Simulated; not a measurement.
All cells below were computed with r2SCAN (plane-wave PAW, no spin polarisation, atoms fixed as given).

Problem. Rank them by formation energy per atom at these unrelaxed geometries, against the elements' usual phases, most negative first.
A.
CdCO3 (500 eV, 6×6×6 mesh on the cell that ran, as a rule the primitive one, fermi-dirac 0.1 eV)
```cif
data_structure
_symmetry_space_group_name_H-M 'R-3c:H'
_symmetry_Int_Tables_number 167
_cell_length_a 4.8991
_cell_length_b 4.8991
_cell_length_c 16.2242
_cell_angle_alpha 90.000
_cell_angle_beta 90.000
_cell_angle_gamma 120.000
_cell_volume 337.23
loop_
_atom_site_label
_atom_site_type_symbol
_atom_site_symmetry_multiplicity
_atom_site_Wyckoff_symbol
_atom_site_fract_x
_atom_site_fract_y
_atom_site_fract_z
_atom_site_occupancy
Cd1 Cd 6 b 0.00000 0.00000 0.50000 1
C1 C 6 a 0.33333 0.66667 0.41667 1
O1 O 18 e 0.59333 0.66667 0.41667 1
```
B.
Li2CaGeO4 (500 eV, 7×7×7 mesh on the cell that ran, as a rule the primitive one, fermi-dirac 0.0194 eV)
```
O Ca Ge Li
1.0
    -2.55076    2.55076    3.27218
     2.55076   -2.55076    3.27218
     2.55076    2.55076   -3.27218
O Ca Ge Li
4 1 1 2
Direct
  0.34800 0.34800 0.39800
  0.65200 0.05000 0.00000
  0.95000 0.95000 0.60200
  0.05000 0.65200 0.00000
  0.50000 0.50000 0.00000
  0.00000 0.00000 0.00000
  0.75000 0.25000 0.50000
  0.25000 0.75000 0.50000
```
C.
BaTiO3 (500 eV, 6×3×6 mesh on the cell that ran, as a rule the primitive one, fermi-dirac 0.1 eV)
Space group Pm-3m (No. 221). a = 4.033 Å, b = 4.033 Å, c = 4.033 Å, α = 90.00°, β = 90.00°, γ = 90.00°
| atom | site | symmetry | x | y | z |
| --- | --- | --- | --- | --- | --- |
| Ba | 1b | m-3m | 0.5000 | 0.5000 | 0.5000 |
| Ti | 1a | m-3m | 0.0000 | 0.0000 | 0.0000 |
| O | 3d | 4/mm.m | 0.5000 | 0.0000 | 0.0000 |

Solution. C (-3.40 eV), B (-2.44 eV), A (-1.50 eV).

Origins: BaTiO3, a database entry at a rescaled volume; Li2CaGeO4, a database entry at a rescaled volume; CdCO3, a database entry at a rescaled volume.

Run times: 3 timed runs behind this (inputs of 8 to 10 atoms) took 89 s to 1.7 min of wall time each, on one thread (processor not recorded). The program was a development build.
